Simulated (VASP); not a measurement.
Runs of VASP 6.6.1 on CaNi2. It takes space group Fd-3m (No. 227, cubic). Conventional cell: a = 7.125 Å, b = 7.125 Å, c = 7.125 Å, α = 90.00°, β = 90.00°, γ = 90.00°. Around Ni (site symmetry -3m) lie 6 Ni at 2.52 Å. Ca (site symmetry -43m) is surrounded by 12 Ni at 2.95 Å and 4 Ca at 3.09 Å. The cell is a database's computed one.

```csv
task,level,potentials or basis,cell,cutoff (eV),gap on the mesh (eV),pressure (GPa),moment (μB),relaxed volume (Å³/atom)
relaxation of cell and atoms,BEEF-vdW,"VASP PAW PBE potentials, release 64 (Ni, Ca_sv)",relaxed,600,none,0.0,0.00,15.81
relaxation of cell and atoms,optB88-vdW,"VASP PAW PBE potentials, release 64 (Ni, Ca_sv)",relaxed,600,none,0.0,0.00,(a)
relaxation of cell and atoms,vdW-DF2,"VASP PAW PBE potentials, release 64 (Ni, Ca_sv)",relaxed,600,none,0.0,0.00,16.53
relaxation of cell and atoms,optPBE-vdW,"VASP PAW PBE potentials, release 64 (Ni, Ca_sv)",relaxed,600,none,0.0,0.00,15.62
relaxation of cell and atoms,PBE,"VASP PAW PBE potentials, release 64 (Ni_pv, Ca_sv)",relaxed,600,none,0.0,0.00,(b)
relaxation of cell and atoms,rev-vdW-DF2,"VASP PAW PBE potentials, release 64 (Ni, Ca_sv)",relaxed,600,none,0.0,0.00,15.10
relaxation of cell and atoms,r2SCAN,"VASP PAW PBE potentials, release 64 (Ni, Ca_sv)",relaxed,600,none,0.0,0.67,15.10
band structure,PBE,"VASP PAW PBE potentials, release 64 (Ni, Ca_pv)",as given,500,-,-,0.00,-
```

Alike in all rows: spin collinear, ferromagnetic start; k mesh 7 × 7 × 7; smearing fermi-dirac 0.05 eV.

Fill in the values left out.

(a) 15.28; (b) 15.45.

Caveats: the PAW data sets were made with another functional, which shifts forces and pressure a little (some runs).

A gap of «none» marks a metal or a gap under the smearing width.

The runs don't all hold the same shells in valence.

Timing: 8 timed runs behind this (inputs of 6 atoms) took 8.3 to 20 min of wall time each (median 15 min), on one MPI rank of Intel Xeon Platinum 8488C (Sapphire Rapids) or Intel Xeon Platinum 8559C (Emerald Rapids). For example: rev-vdW-DF2 cell relaxation, 8.3 min; PBE cell relaxation, 13 min; BEEF-vdW cell relaxation, 14 min; optB88-vdW cell relaxation, 15 min; r2SCAN cell relaxation, 18 min; optPBE-vdW cell relaxation, 20 min. The times give a sense of scale, and aren't a controlled comparison. The hosts were shared with other jobs, which can slow a run.
